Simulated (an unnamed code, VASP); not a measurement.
## Al2Ru: VASP beside the unnamed code

The input INCAR:

```
PREC = Accurate
ENCUT = 520
EDIFF = 1E-6
ISMEAR = 0
SIGMA = 0.1
LREAL = False
LASPH = True
NELM = 100
ALGO = Normal
ISIF = 2
LWAVE = False
LCHARG = True
GGA = PS
LELF = True
LVHAR = True
NBANDS = 17
```

File KPOINTS:

```
regular mesh
0
Gamma
  4 4 4
```

File POSCAR:

```
Al2Ru
1.0
   -1.5807629707      1.5969807111      4.2558240651
    1.5463810982     -1.5467208207      4.2245396220
    1.5614469953      1.5274048453     -4.2372475064
Al Ru
2 1
Direct
    0.6367552543      0.6869735162      0.0161113137
    0.3120922035      0.3647170365      0.0264437770
    0.0003896391     -0.0061878737      0.0201273540
```

Input for the unnamed code:

```yaml
crystal:
  lattice:
    - [-1.5807629707, 1.5969807111, 4.2558240651]
    - [1.5463810982, -1.5467208207, 4.224539622]
    - [1.5614469953, 1.5274048453, -4.2372475064]
  atoms:
    - { symbol: Al, position: [0.6367552543, 0.6869735162, 0.0161113137] }
    - { symbol: Al, position: [0.3120922035, 0.3647170365, 0.026443777] }
    - { symbol: Ru, position: [0.0003896391, -0.0061878737, 0.020127354] }
basis:
  ecutwfc: 420
kpoints:
  mp_grid: { grid: [4, 4, 4] }
hamiltonian:
  xc: pbesol
scf:
  occupations: { method: gaussian, width: 0.1 }
output:
  forces: true
  stress: true
  eigenvalues: true
```

Change from the starting cell: kmesh displaced: [4, 4, 4] Gamma-centred.

Alike in both runs: task single point; functional PBEsol; k mesh 4 × 4 × 4; occupations gaussian, width 0.1 eV; no spin polarisation.

|  | VASP | unnamed code |
| --- | --- | --- |
| version | VASP 6.6.1 | unnamed code |
| potentials or method | VASP PAW PBE potentials, release 64 (Al, Ru_pv) | scalar-relativistic, plane waves, PAW |
| plane-wave cutoff (eV) | 520 | 420 |
| valence electrons in the cell | 20 | 22 |

|  | VASP | unnamed code | unnamed code less VASP |
| --- | --- | --- | --- |
| gap on the k mesh at the Fermi level (eV) | 0.17 | 0.17 | +0.002 |
| least direct gap on the mesh (eV) | 0.39 | 0.39 | +0.004 |
| pressure (GPa) | -0.4 | -0.5 | -0.06 |
| largest component of the traceless stress (GPa) | 3.22 | 3.22 | +0.001 |
| rms of the force components (eV/Å) | 0.554 | 0.550 | -0.0033 |

Atom by atom the forces differ by 0.004 eV/Å (rms over components). With one functional, cell and mesh, what is left measures potentials, basis and numerics. The two sets of potentials don't hold the same shells in valence.

Caveats: the k mesh is coarse (spacing up to 0.72 Å⁻¹), so the values aren't converged; the PAW data sets were made with another functional, which shifts forces and pressure a little (VASP).

Time and hardware:

- unnamed code: 1.2 s of wall time on 1 thread of an Intel Xeon 6975P-C (Granite Rapids), started by `dft run input.yaml --threads 1 --pin off --max-ram 2560MiB --backend cpu --events-out ev --progress --plain --runs-dir out`.

Each run was timed once on a host shared with other jobs, which can slow it. A time includes anything else that the run computed. The unnamed code was a development build.
